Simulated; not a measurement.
**ScPt: response to a displaced atom**

ScPt is deformed so: atom 1 (Sc) moved by (0.000, 0.000, 0.200) Å. What stress and forces result, by LAPW, PAW and all-electron datasets made for the crystal?

Method: DFT PBE, scalar-relativistic.

## 1. The structure to begin with

It takes space group Pm-3m (No. 221, cubic). Conventional cell: a = 3.270 Å, b = 3.270 Å, c = 3.270 Å, α = 90.00°, β = 90.00°, γ = 90.00°. Sc (site symmetry m-3m) has 8 Pt at 2.83 Å as nearest neighbours. Pt (site symmetry m-3m) has 8 Sc at 2.83 Å as nearest neighbours.

Coordinates:

```
CELL_PARAMETERS angstrom
3.27000 0.00000 0.00000
0.00000 3.27000 0.00000
0.00000 0.00000 3.27000
ATOMIC_POSITIONS crystal
Sc 0.50000 0.50000 0.50000
Pt 0.00000 0.00000 0.00000
```

Atoms are numbered in the order of the input: Sc1, Pt2.

## 2. After the deformation

Space group Pm-3m before, P4mm after.

## 3. Full-potential LAPW

input.yaml

```yaml
crystal:
  lattice:
    - [3.27, 0.0, 0.0]
    - [0.0, 3.27, 0.0]
    - [0.0, 0.0, 3.27]
  atoms:
    - { symbol: Sc, position: [0.5, 0.5, 0.5611620795] }
    - { symbol: Pt, position: [0.0, 0.0, 0.0] }
kpoints:
  mp_grid: { grid: [11, 11, 11] }
scf:
  occupations: { method: fermi_dirac, width: 0.08 }
hamiltonian:
  xc: pbe
  pseudopotentials: { kind: all_electron, lapw: { basis_error: 0.00025 } }
output:
  forces: true
  stress: true
  eigenvalues: true
```

## 4. PAW with frozen cores

input.yaml, as its differences from that of step 3:

```diff
@@ -14,3 +14,3 @@
   xc: pbe
-  pseudopotentials: { kind: all_electron, lapw: { basis_error: 0.00025 } }
+  pseudopotentials: { kind: paw }
 output:
@@ -19 +19,2 @@
   eigenvalues: true
+  efg: { contact_densities: true }
```

## 5. All-electron PAW on datasets made for the crystal

input.yaml, as its differences from that of step 4:

```diff
@@ -14,3 +14,3 @@
   xc: pbe
-  pseudopotentials: { kind: paw }
+  pseudopotentials: { kind: all_electron, datasets: crystal }
 output:
```

(Steps that only read results are left out.)

What does the calculation give? Wanted: pressure; largest shear or deviatoric stress; force on Sc1 along the move.

The runs gave:

| quantity | value |
| --- | --- |
| pressure | LAPW 6.14, PAW 6.13, crystal datasets 6.14 GPa |
| largest shear or deviatoric stress (LAPW) | 0.36 GPa |
| force on Sc1 along the move | -0.813 eV/Å |

Sc1 feels a force against its move, a stiffness of 4.06 eV/Å² with all periodic images moving together. No run of the undeformed cell stands beside it, so the pressure holds what the given cell had before the change. PAW: stress within 0.01 GPa of LAPW, forces within 3 meV/Å. Crystal datasets: stress within 0.01 GPa of LAPW, forces within 1 meV/Å. Spin-orbit coupling is left out, though the cell holds Pt; in elements this heavy it can shift bands and gaps by tenths of an eV.

Run times: 3 timed runs behind this (inputs of 2 atoms) took 4.8 to 55 s of wall time each, on one thread (processor not recorded). The program was a development build.
